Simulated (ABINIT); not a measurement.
Runs of ABINIT 10.8.3 (patched build) on SiRu. Symmetry: Pm-3m, No. 221, cubic system. The conventional cell has a = 2.916 Å, b = 2.916 Å, c = 2.916 Å, α = 90.00°, β = 90.00°, γ = 90.00°. Around Ru (site symmetry m-3m) lie 8 Si at 2.53 Å. Around Si (site symmetry m-3m) lie 8 Ru at 2.53 Å. The cell comes from a database or a generator and needn't be the stable form of this composition.

```csv
level,gap on the mesh (eV),pressure (GPa)
SCAN,none,-6.0
BLYP,none,(a)
WC,none,0.5
LDA,none,(b)
RPBE,none,9.0
```

Alike in all rows: task single point; potentials or basis JTH PAW PBE v2.0; no spin polarisation; cell as given; k mesh 9 × 9 × 9; cutoff (eV) 490; smearing fermi-dirac 0.05 eV.

Fill in the values left out.

(a) 17.7; (b) -5.2.

Caveats: the PAW data sets were made with another functional, which shifts forces and pressure a little.

A k mesh can miss the band edges, and the runs leave out spin-orbit coupling on Ru.

A gap of «none» marks a metal or a gap under the smearing width.

Runs at the PBE level aren't shown here.

Wall time of the runs with 2 atoms in the input: LDA single point, 22 s; RPBE single point, 27 s; BLYP single point, 39 s; WC single point, 46 s; SCAN single point, 83 s. They ran on one thread of Arm Neoverse V1. This isn't a like-for-like benchmark. The hosts were shared with other jobs, which can slow a run.
